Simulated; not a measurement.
## Does relaxation matter for the field gradients of GaN with Au replacing Ga?

Start: a supercell of GaN (wurtzite type, P6_3mc) built from a COD entry (the entry's cell lengths or inner coordinates differ somewhat from later room-temperature determinations), with all atoms left at the host's positions.

```cif
data_structure
_symmetry_space_group_name_H-M 'P 1'
_symmetry_Int_Tables_number 1
_cell_length_a 6.3600
_cell_length_b 9.5400
_cell_length_c 10.3320
_cell_angle_alpha 90.000
_cell_angle_beta 90.000
_cell_angle_gamma 120.000
_cell_volume 542.90
loop_
_atom_site_label
_atom_site_type_symbol
_atom_site_fract_x
_atom_site_fract_y
_atom_site_fract_z
_atom_site_occupancy
Au1 Au 0.16667 0.22222 0.00000 1
Ga2 Ga 0.16667 0.22222 0.50000 1
Ga3 Ga 0.16667 0.55556 0.00000 1
Ga4 Ga 0.16667 0.55556 0.50000 1
Ga5 Ga 0.16667 0.88889 0.00000 1
Ga6 Ga 0.16667 0.88889 0.50000 1
Ga7 Ga 0.66667 0.22222 0.00000 1
Ga8 Ga 0.66667 0.22222 0.50000 1
Ga9 Ga 0.66667 0.55556 0.00000 1
Ga10 Ga 0.66667 0.55556 0.50000 1
Ga11 Ga 0.66667 0.88889 0.00000 1
Ga12 Ga 0.66667 0.88889 0.50000 1
Ga13 Ga 0.33333 0.11111 0.25000 1
Ga14 Ga 0.33333 0.11111 0.75000 1
Ga15 Ga 0.33333 0.44444 0.25000 1
Ga16 Ga 0.33333 0.44444 0.75000 1
Ga17 Ga 0.33333 0.77778 0.25000 1
Ga18 Ga 0.33333 0.77778 0.75000 1
Ga19 Ga 0.83333 0.11111 0.25000 1
Ga20 Ga 0.83333 0.11111 0.75000 1
Ga21 Ga 0.83333 0.44444 0.25000 1
Ga22 Ga 0.83333 0.44444 0.75000 1
Ga23 Ga 0.83333 0.77778 0.25000 1
Ga24 Ga 0.83333 0.77778 0.75000 1
N25 N 0.16667 0.22222 0.18750 1
N26 N 0.16667 0.22222 0.68750 1
N27 N 0.16667 0.55556 0.18750 1
N28 N 0.16667 0.55556 0.68750 1
N29 N 0.16667 0.88889 0.18750 1
N30 N 0.16667 0.88889 0.68750 1
N31 N 0.66667 0.22222 0.18750 1
N32 N 0.66667 0.22222 0.68750 1
N33 N 0.66667 0.55556 0.18750 1
N34 N 0.66667 0.55556 0.68750 1
N35 N 0.66667 0.88889 0.18750 1
N36 N 0.66667 0.88889 0.68750 1
N37 N 0.33333 0.11111 0.43750 1
N38 N 0.33333 0.11111 0.93750 1
N39 N 0.33333 0.44444 0.43750 1
N40 N 0.33333 0.44444 0.93750 1
N41 N 0.33333 0.77778 0.43750 1
N42 N 0.33333 0.77778 0.93750 1
N43 N 0.83333 0.11111 0.43750 1
N44 N 0.83333 0.11111 0.93750 1
N45 N 0.83333 0.44444 0.43750 1
N46 N 0.83333 0.44444 0.93750 1
N47 N 0.83333 0.77778 0.43750 1
N48 N 0.83333 0.77778 0.93750 1
```

Sites (sets of like atoms) are named by element and the number of their first atom in this list.

Level of theory: DFT, PBE, plane waves and PAW, scalar-relativistic, 420 eV cutoff, Γ-centred 4×3×2 k-points, Fermi–Dirac smearing 0.01 eV.

The largest force at the start is 4.5 eV/Å. Relaxing the ions at fixed cell moves them by 0.303 Å at most (atom 25, N) and 0.088 Å rms.

| site | atom | moved (Å) | first shell before | first shell after | V_zz before (10²¹ V/m²) | η before |
| --- | --- | --- | --- | --- | --- | --- |
| Au | 1 | 0.277 | 4 N at 1.94–1.95 Å | 4 N at 2.08–2.24 Å | 4.81 | 0.61 |
| Ga2 | 2 | 0.041 | 4 N at 1.94–1.95 Å | 4 N at 1.94–1.95 Å | -0.28 | 0.09 |
| Ga3 | 3 | 0.035 | 4 N at 1.94–1.95 Å | 4 N at 1.93–1.96 Å | 0.96 | 0.63 |
| Ga5 | 5 | 0.026 | 4 N at 1.94–1.95 Å | 4 N at 1.92–1.94 Å | 1.13 | 0.45 |
| Ga9 | 9 | 0.050 | 4 N at 1.94–1.95 Å | 4 N at 1.93–1.96 Å | 0.76 | 0.72 |
| Ga11 | 11 | 0.014 | 4 N at 1.94–1.95 Å | 4 N at 1.92–1.95 Å | 0.83 | 0.62 |
| Ga15 | 15 | 0.042 | 4 N at 1.94–1.95 Å | 4 N at 1.94–1.97 Å | 0.53 | 0.99 |
| Ga16 | 16 | 0.136 | 4 N at 1.94–1.95 Å | 4 N at 1.89–1.94 Å | 0.45 | 0.96 |
| Ga17 | 17 | 0.053 | 4 N at 1.94–1.95 Å | 4 N at 1.94 Å | -0.30 | 0.16 |
| Ga22 | 22 | 0.025 | 4 N at 1.94–1.95 Å | 4 N at 1.93–1.95 Å | -0.26 | 0.10 |
| Ga24 | 24 | 0.013 | 4 N at 1.94–1.95 Å | 4 N at 1.94–1.95 Å | -0.22 | 0.14 |
| N25 | 25 | 0.303 | 1 Au at 1.94 Å, 3 Ga at 1.95 Å | 3 Ga at 1.89–1.97 Å, 1 Au at 2.08 Å | 1.59 | 0.12 |
| N31 | 31 | 0.042 | 4 Ga at 1.94–1.95 Å | 4 Ga at 1.94 Å | -0.12 | 0.52 |
| N38 | 38 | 0.117 | 3 Ga at 1.94–1.95 Å, 1 Au at 1.95 Å | 3 Ga at 1.91–1.93 Å, 1 Au at 2.22 Å | 2.29 | 0.22 |
| N40 | 40 | 0.287 | 3 Ga at 1.94–1.95 Å, 1 Au at 1.95 Å | 3 Ga at 1.89–1.93 Å, 1 Au at 2.08 Å | 1.90 | 0.08 |
| N44 | 44 | 0.123 | 3 Ga at 1.94–1.95 Å, 1 Au at 1.95 Å | 3 Ga at 1.91–1.93 Å, 1 Au at 2.24 Å | 2.08 | 0.09 |

Problem. What are V_zz and η after the relaxation?

Solution. 

```csv
site,atom,V_zz after,η after,change of V_zz
Au,1,-28.0,0.18,–
Ga2,2,1.18,0.87,+1.46
Ga3,3,-2.18,0.27,–
Ga5,5,-1.42,0.83,–
Ga9,9,-1.99,0.57,–
Ga11,11,-1.49,0.69,–
Ga15,15,2.22,0.86,+1.69
Ga16,16,1.71,0.33,+1.26
Ga17,17,0.45,0.67,+0.75
Ga22,22,-0.86,0.61,–
Ga24,24,0.85,0.53,+1.07
N25,25,2.10,0.15,+0.51
N31,31,0.87,0.44,+0.99
N38,38,4.77,0.08,+2.48
N40,40,2.38,0.03,+0.48
N44,44,4.22,0.14,+2.14
```

The largest change of V_zz along a kept axis is on N38, from 2.29 to 4.77. The whole tensor moves most on Au, by 25.29 along its most changed direction. Small gradients that grow severalfold: Ga16 (0.45 to 1.71), Ga2 (-0.28 to 1.18). In per cent, |V_zz| changes by +103 to +108 on N (all sites that start above 2, bar those whose gradient vanishes or changes sign or whose main axis turns by over 40°). Where |V_zz| stays above 0.1 and the axes keep their order, η moves most on Ga16, from 0.96 to 0.33. On N40, Ga2, Ga24, N31, Ga8, N37, N43, N34 and 2 more sites (not all in the table) V_xx and V_yy change places (or their axes turn by over 50°), so the two values of η hide a larger change. V_zz changes sign on Ga17 (axis turned by 17°), Ga2 (axis turned by 12°), Ga24 (axis turned by 36°), N31 (axis turned by 29°), N37 (axis turned by 20°), N43 (axis turned by 22°), N34 (axis turned by 19°), N28 (same axis) and 1 more site (not all in the table). On Au, Ga5, Ga3, Ga11, Ga9, Ga22, Ga7, N42 and 16 more sites (not all in the table) the largest principal value lies along another axis in the second run, so the two V_zz can't be compared directly. The table leaves out 32 of the 48 sites, with |V_zz| up to 1.86; their tensors move by 1.56 at most along any direction. The statements above cover all sites. The host's own positions weren't relaxed first, so part of the change far from the defect can be the host's relaxation.

The run isn't spin-polarised, and a state with spin may lie lower. The defect repeats with the cell of 48 atoms, so it feels its images: sites between two images don't show the values beside a lone defect, and zeros or small values of η there can come from the images' arrangement. Ga and N carry a gradient in the pure host already, so the values there aren't the defect's effect alone. The shape of the repeated cell lowers the symmetry of the defect's site from 3m to 1, so η and the spread among like neighbours partly reflect the cell. The defect cell has no gap above 0.1 eV on its mesh, so the values can hang on the smearing and the k-mesh. Spin–orbit coupling is left out, which by the program's warning shifts gradients at and beside heavy atoms such as Au by some per cent, and by up to a factor of two.
Before: The cell keeps the host's lattice, and with the defect in it the PBE pressure is 11 GPa. The neighbours have not yet relaxed around the defect (largest force 4.5 eV/Å), so the values at and beside it are those of a strained start, not of the defect in a real crystal.
After: The cell keeps the host's lattice, and with the defect in it the PBE pressure is 10 GPa.

Of two timed runs behind this (inputs of 48 atoms), the shorter needed 2.1 min of wall time and the longer 17 min, on 4 threads of Arm Neoverse V1. Launch command: `dft run input.yaml --threads 4 --pin off --max-ram 8192MiB --backend cpu --events-out ev --progress --plain --runs-dir out`. The machines were shared, and the program was a development build.
